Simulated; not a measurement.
LuP: convergence with cutoff

Input of the first run (cutoff 80 eV); the others differ in this setting and in those tied to it:

input.yaml

```yaml
crystal:
  lattice:
    - [0.0, 2.7618574834, 2.7618574834]
    - [2.7618574834, 0.0, 2.7618574834]
    - [2.7618574834, 2.7618574834, 0.0]
  atoms:
    - { symbol: Lu, position: [0.0, 0.0, 0.0] }
    - { symbol: P, position: [0.5, 0.5, 0.5] }
kpoints:
  mp_grid: { grid: [8, 8, 8] }
scf:
  occupations: { method: fermi_dirac, width: 0.05 }
hamiltonian:
  xc: pbesol
  pseudopotentials: { kind: all_electron, lapw: { basis_error: 0.001 } }
output:
  forces: true
  stress: true
  eigenvalues: true
basis:
  ecutwfc: 80
```

Potentials or basis: all-electron LAPW, scalar-relativistic.

Run with:

```sh
$ dft run input.yaml --threads 1 --pin off --max-ram 3072MiB --backend cpu --events-out ev --progress --plain --runs-dir out
```

The cell comes from a database or a generator and needn't be the stable form of this composition.

Hardware: 1 thread of Arm Neoverse V2, on a shared host.

| cutoff | energy less the tightest run, at zero smearing (meV/atom) | pressure (GPa) | SCF cycles | CPU time (s) | peak memory (GiB) |
| --- | --- | --- | --- | --- | --- |
| 80 eV | 122.16 | -2.71 | 7 | 3.9 | 0.25 |
| 110 eV | 20.65 | -3.44 | 7 | 4.2 | 0.26 |
| 140 eV | 4.88 | -3.58 | 7 | 5 | 0.26 |
| 180 eV | 0.82 | -3.62 | 7 | 5.6 | 0.26 |
| 230 eV | 0.10 | -3.63 | 7 | 6.5 | 0.28 |
| 290 eV | 0.01 | -3.63 | 7 | 9.2 | 0.32 |
| 360 eV | 0.00 | -3.63 | 7 | 12 | 0.38 |
| 450 eV | 0.00 | -3.63 | 7 | 19 | 0.48 |
| 560 eV | 0.00 | -3.63 | 7 | 27 | 0.65 |

Against the tightest run, the energy stays within 1 meV/atom from 180 eV on; the pressure stays within 0.1 GPa from 140 eV on. The tightest run that finished is the yardstick and may itself not be fully converged.

The run has no spin-orbit coupling, so splittings on Lu are missing.
